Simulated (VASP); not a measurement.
# TiO2 (I4_1/amd) in VASP: further runs, part 2 of 2

VASP 6.6.1. The steps go on from the part before.

**3. Band structure, PBE**

The input, INCAR:

```
SYSTEM = TiO2
PREC = Accurate ; ENCUT = 300
EDIFF = 1E-6 ; ISMEAR = 0
SIGMA = 0.02 ; LREAL = .FALSE.
LASPH = .TRUE. ; NELM = 120
ALGO = Normal ; ISIF = 2
LWAVE = .FALSE. ; LCHARG = .FALSE.
LMAXMIX = 4 ; GGA = PE
NBANDS = 33 ; KPAR = 4
```

The input, KPOINTS:

```
Automatic mesh
0
G
  12 12 12
  0 0 0
```

The input, POSCAR:

```
TiO2                                    
1.0
   -1.9009072460      1.9009072460      4.8540041656
    1.9009072460     -1.9009072460      4.8540041656
    1.9009072460      1.9009072460     -4.8540041656
  Ti              O             
     2     4
Direct
     0.0000000000000000    0.0000000000000000    0.0000000000000000
     0.7500000000000000    0.2500000000000000    0.5000000000000000
     0.9564960053127507    0.4564960053127507    0.5000000000000000
     0.2064960053127507    0.2064960053127507    0.0000000000000000
     0.5435039946872493    0.0435039946872493    0.5000000000000000
     0.7935039946872493    0.7935039946872493    0.0000000000000000
```

The input, KPOINTS_OPT:

```
path GXYSGZS1NPY1Z,XP
20
line-mode
reciprocal
 0.0000000000  0.0000000000  0.0000000000  G
 0.0000000000  0.0000000000  0.5000000000  X

 0.0000000000  0.0000000000  0.5000000000  X
-0.0773813750  0.0773813750  0.5000000000  Y

-0.0773813750  0.0773813750  0.5000000000  Y
-0.2886906875  0.2886906875  0.2886906875  S

-0.2886906875  0.2886906875  0.2886906875  S
 0.0000000000  0.0000000000  0.0000000000  G

 0.0000000000  0.0000000000  0.0000000000  G
 0.5000000000  0.5000000000 -0.5000000000  Z

 0.5000000000  0.5000000000 -0.5000000000  Z
 0.2886906875  0.7113093125 -0.2886906875  S1

 0.2886906875  0.7113093125 -0.2886906875  S1
 0.0000000000  0.5000000000  0.0000000000  N

 0.0000000000  0.5000000000  0.0000000000  N
 0.2500000000  0.2500000000  0.2500000000  P

 0.2500000000  0.2500000000  0.2500000000  P
 0.5000000000  0.5000000000 -0.0773813750  Y1

 0.5000000000  0.5000000000 -0.0773813750  Y1
 0.5000000000  0.5000000000 -0.5000000000  Z

 0.0000000000  0.0000000000  0.5000000000  X
 0.2500000000  0.2500000000  0.2500000000  P
```

Potentials or basis: VASP PAW PBE potentials, release 64 (Ti_sv, O).

Started as:

```console
$ cat potpaw_PBE.64/Ti_sv/POTCAR potpaw_PBE.64/O/POTCAR > POTCAR
$ mpirun -np 4 vasp_std > vasp.out
```

OUTCAR:

```text
SYSTEM = TiO2
   PREC = Accurate
   ENCUT = 300
   EDIFF = 1E-6
   ISMEAR = 0
   LREAL = .FALSE.
   LASPH = .TRUE.
   NELM = 120
   ISIF = 2
   GGA = PE

 ion  position               nearest neighbor table
   1  0.000  0.000  0.000-   5 1.95   3 1.95   5 1.95   3 1.95   4 2.00   6 2.00
   2  0.750  0.250  0.500-   6 1.95   4 1.95   6 1.95   4 1.95   3 2.00   5 2.00
   3  0.956  0.456  0.500-   1 1.95   1 1.95   2 2.00
   4  0.206  0.206  0.000-   2 1.95   2 1.95   1 2.00
   5  0.544  0.044  0.500-   1 1.95   1 1.95   2 2.00
   6  0.794  0.794  0.000-   2 1.95   2 1.95   1 2.00

  LATTYP: Found a body centered tetragonal cell.
 ALAT       =     3.8018144920
 C/A-ratio  =     2.5535197342

  Lattice vectors:

 A1 = (  -1.9009072460,   1.9009072460,   4.8540041656)
 A2 = (   1.9009072460,  -1.9009072460,   4.8540041656)
 A3 = (   1.9009072460,   1.9009072460,  -4.8540041656)

Analysis of symmetry for initial positions (statically):
=====================================================================
 Subroutine PRICEL returns:
 Original cell was already a primitive cell.

 Routine SETGRP: Setting up the symmetry group for a
 body centered tetragonal supercell.

 Subroutine GETGRP returns: Found 16 space group operations
 (whereof  8 operations were pure point group operations)
 out of a pool of 16 trial point group operations.

The static configuration has the point symmetry D_2d.
 The point group associated with its full space group is D_4h.

Analysis of symmetry for dynamics (positions and initial velocities):
=====================================================================
 Subroutine PRICEL returns:
 Original cell was already a primitive cell.

 Routine SETGRP: Setting up the symmetry group for a
 body centered tetragonal supercell.

 Subroutine GETGRP returns: Found 16 space group operations
 (whereof  8 operations were pure point group operations)
[... 126 lines left out ...]
   ISMEAR =     0;   SIGMA  =   0.02  broadening in eV -4-tet -1-fermi 0-gaus
   EFERMI_NEDOS =   21; number of points for ismear=-14 and -15
   IALGO  =     38    algorithm
   IMIX   =      4    mixing-type and parameters
     AMIX     =   0.40;   BMIX     =  1.00
     AMIX_MAG =   1.60;   BMIX_MAG =  1.00
  volume/ion in A,a.u.               =      11.69        78.91
  Fermi-wavevector in a.u.,A,eV,Ry     =   1.442540  2.726006 28.312664  2.080922
  Thomas-Fermi vector in A             =   2.561049
   LORBIT       =      0    0 simple, 1 ext, 2 COOP (PROOUT), +10 PAW based schemes
   GGA     = PE    functional components
   LHFCALC =     F    Hartree Fock is set to
   AEXX    =    0.0000 exact exchange contribution
   IVDW    =     0    specifies the selected vdW correction
   LEPSILON=     F    determine dielectric tensor
   LRPA    =     F    only Hartree local field effects (RPA)
 non-spin polarized calculation
 Gauss-broadening in eV      SIGMA  =   0.02
  energy-cutoff  :      300.00
  volume of cell :       70.16
 maximum number of plane-waves:       850
   NGX = 15   NGY = 15   NGZ = 15

 number of electron      47.9999986 magnetization

 Free energy of the ion-electron system (eV)
  ---------------------------------------------------
  ext. energy  EPLUGINS =         0.00000000
  ---------------------------------------------------
  free energy    TOTEN  =       -54.51345538 eV

  energy without entropy =      -54.51345538  energy(sigma->0) =      -54.51345538

 E-fermi :   3.3324     XC(G=0): -10.5811

 val. band max:        3.0851003344   @ k =  -0.4167   0.4167   0.0000
 cond. band min:       5.2124871153   @ k =   0.0000   0.0000   0.0000
 fundamental gap:      2.1273867809
 Fermi energy:         3.3323709738

 k-point     1 :       0.0000    0.0000    0.0000
  band No.  band energies     occupation
      1     -53.3511      2.00000
      2     -53.2997      2.00000
      3     -29.7999      2.00000
      4     -29.5831      2.00000
      5     -29.5831      2.00000
      6     -29.5217      2.00000
[... 853 lines left out ...]
     32       9.5377      0.00000
     33       9.6930      0.00000

 [... further k-points ...]
[... 5 lines left out ...]
  --------------------------------------------------------------------------------------
  -------------------------------------------------------------------------------------
  Total      -18.7114295    -18.7114295    -18.9130651      0.0000000      0.0000000      0.0000000
  in kB     -427.3026267   -427.3026267   -431.9072669      0.0000000      0.0000000      0.0000000
  external PRESSURE =    -428.8375068 kB  Pullay stress =       0.0000000 kB

 VOLUME and BASIS-vectors are now :
 -----------------------------------------------------------------------------
  energy-cutoff  :      300.00
  volume of cell :       70.16
      direct lattice vectors                 reciprocal lattice vectors
    -1.900907246  1.900907246  4.854004166     0.000000000  0.263032297  0.103007740
     1.900907246 -1.900907246  4.854004166     0.263032297  0.000000000  0.103007740
     1.900907246  1.900907246 -4.854004166     0.263032297  0.263032297  0.000000000

 POSITION                                       TOTAL-FORCE (eV/Angst)
 -----------------------------------------------------------------------------------
      0.00000      0.00000      0.00000        -0.000000     -0.000000     -0.000000
      0.00000      1.90091      2.42700        -0.000000     -0.000000     -0.000000
      0.00000      1.90091      4.43167         0.000000      0.000000     -0.095517
      0.00000      0.00000      2.00466         0.000000      0.000000     -0.095517
      0.00000      1.90091      0.42234         0.000000      0.000000      0.095517
      0.00000      0.00000      7.70334        -0.000000     -0.000000      0.095517
 -----------------------------------------------------------------------------------
    total drift:                               -0.000000      0.000000     -0.000000

  FREE ENERGIE OF THE ION-ELECTRON SYSTEM (eV)
  ---------------------------------------------------
  free  energy   TOTEN  =       -54.5134553829 eV

  energy  without entropy=      -54.5134553829  energy(sigma->0) =      -54.51345538
```

OSZICAR:

```text
N       E                     dE             d eps       ncg     rms          rms(c)
DAV:   1     0.507819411299E+03    0.50782E+03   -0.17788E+04 10800   0.119E+03
DAV:   2    -0.708442632602E+01   -0.51490E+03   -0.48185E+03 12966   0.409E+02
DAV:   3    -0.668385621005E+02   -0.59754E+02   -0.59186E+02 14536   0.148E+02
[... 26 lines left out ...]
       N       E                     dE             ncg
DAV:   1     0.784715166965E+05   -0.76977E+05     3779
DAV:   2     0.518668800061E+05   -0.26605E+05     4256
DAV:   3     0.484281331900E+05   -0.34387E+04     5351
DAV:   4     0.482439231035E+05   -0.18421E+03     5247
DAV:   5     0.482356657193E+05   -0.82574E+01     4696
DAV:   6     0.482355658234E+05   -0.99896E-01     5250
DAV:   7     0.482355641831E+05   -0.16403E-02     4964
DAV:   8     0.482355641645E+05   -0.18559E-04     4417
DAV:   9     0.482355641640E+05   -0.55203E-06     2644
```

Run time: 55 s. Hardware: 4 MPI ranks of Intel Xeon 6975P-C (Granite Rapids), shared host; peak memory 0.33 GiB.

The run converged, but a check on its numbers failed (symmetry, net force, bounds or a known fault of this set-up), so they aren't taken as properties of the crystal.

Caveat: the cutoff lies under the usual one of these potentials, so the numbers hold a large basis-set error; the pressure on the cell as given is tens of GPa.

**4. Band structure, PBE**

INCAR: that of step 3 with these lines changed.

```diff
@@ -1,3 +1,3 @@
 SYSTEM = TiO2
-PREC = Accurate ; ENCUT = 300
+PREC = Accurate ; ENCUT = 600
 EDIFF = 1E-6 ; ISMEAR = 0
```

KPOINTS is that of step 3.

POSCAR is that of step 3.

KPOINTS_OPT is that of step 3.

Started as:

```console
$ cat potpaw_PBE.64/Ti_sv/POTCAR potpaw_PBE.64/O/POTCAR > POTCAR
$ mpirun -np 4 vasp_std > vasp.out
```

Run time: 4 min. Hardware: 4 MPI ranks of Intel Xeon 6975P-C (Granite Rapids), shared host; peak memory 0.77 GiB.

It converged, with:

```
Free energy             : -53.8740 eV
Pressure                : 0.0 GPa
Band gap on the k mesh  : 2.10 eV, indirect (least direct gap 2.41 eV)
Band gap along the path : 2.10 eV, indirect (least direct gap 2.40 eV)
```

Levels at the corners of the path, in eV from the valence-band top:
| point | band 20 | band 21 | band 22 | band 23 | band 24 | band 25 | band 26 | band 27 | band 28 | band 29 |
| --- | --- | --- | --- | --- | --- | --- | --- | --- | --- | --- |
| Γ | -0.80 | -0.80 | -0.79 | -0.42 | -0.42 | 2.10 | 2.76 | 3.94 | 3.94 | 3.95 |
| X | -2.57 | -1.98 | -1.98 | -0.05 | -0.05 | 3.19 | 3.19 | 3.66 | 3.66 | 4.75 |
| X | -2.57 | -1.98 | -1.98 | -0.05 | -0.05 | 3.19 | 3.19 | 3.66 | 3.66 | 4.75 |
| Y | -2.68 | -1.82 | -1.82 | -0.09 | -0.09 | 3.17 | 3.17 | 3.61 | 3.61 | 4.65 |
| Y | -2.68 | -1.82 | -1.82 | -0.09 | -0.09 | 3.17 | 3.17 | 3.61 | 3.61 | 4.65 |
| S | -1.80 | -1.17 | -0.90 | -0.83 | -0.83 | 3.17 | 3.39 | 3.45 | 3.46 | 4.14 |
| S | -1.80 | -1.17 | -0.90 | -0.83 | -0.83 | 3.17 | 3.39 | 3.45 | 3.46 | 4.14 |
| Γ | -0.80 | -0.80 | -0.79 | -0.42 | -0.42 | 2.10 | 2.76 | 3.94 | 3.94 | 3.95 |
| Γ | -0.80 | -0.80 | -0.79 | -0.42 | -0.42 | 2.10 | 2.76 | 3.94 | 3.94 | 3.95 |
| Z | -1.33 | -1.24 | -1.24 | -0.10 | -0.10 | 2.42 | 2.42 | 3.67 | 3.67 | 4.23 |
| Z | -1.33 | -1.24 | -1.24 | -0.10 | -0.10 | 2.42 | 2.42 | 3.67 | 3.67 | 4.23 |
| S1 | -1.80 | -1.17 | -0.90 | -0.83 | -0.83 | 3.17 | 3.39 | 3.45 | 3.46 | 4.14 |
| S1 | -1.80 | -1.17 | -0.90 | -0.83 | -0.83 | 3.17 | 3.39 | 3.45 | 3.46 | 4.14 |
| N | -1.90 | -1.88 | -0.88 | -0.86 | -0.64 | 3.17 | 3.44 | 3.49 | 3.50 | 4.18 |
| N | -1.90 | -1.88 | -0.88 | -0.86 | -0.64 | 3.17 | 3.44 | 3.49 | 3.50 | 4.18 |
| P | -2.86 | -1.55 | -1.55 | -0.24 | -0.24 | 3.42 | 3.42 | 3.46 | 3.46 | 4.75 |
| P | -2.86 | -1.55 | -1.55 | -0.24 | -0.24 | 3.42 | 3.42 | 3.46 | 3.46 | 4.75 |
| Y1 | -2.68 | -1.82 | -1.82 | -0.09 | -0.09 | 3.17 | 3.17 | 3.61 | 3.61 | 4.65 |
| Y1 | -2.68 | -1.82 | -1.82 | -0.09 | -0.09 | 3.17 | 3.17 | 3.61 | 3.61 | 4.65 |
| Z | -1.33 | -1.24 | -1.24 | -0.10 | -0.10 | 2.42 | 2.42 | 3.67 | 3.67 | 4.23 |
| X | -2.57 | -1.98 | -1.98 | -0.05 | -0.05 | 3.19 | 3.19 | 3.66 | 3.66 | 4.75 |
| P | -2.86 | -1.55 | -1.55 | -0.24 | -0.24 | 3.42 | 3.42 | 3.46 | 3.46 | 4.75 |

A hybrid or GW would open this gap; PBE tends to underestimate it.
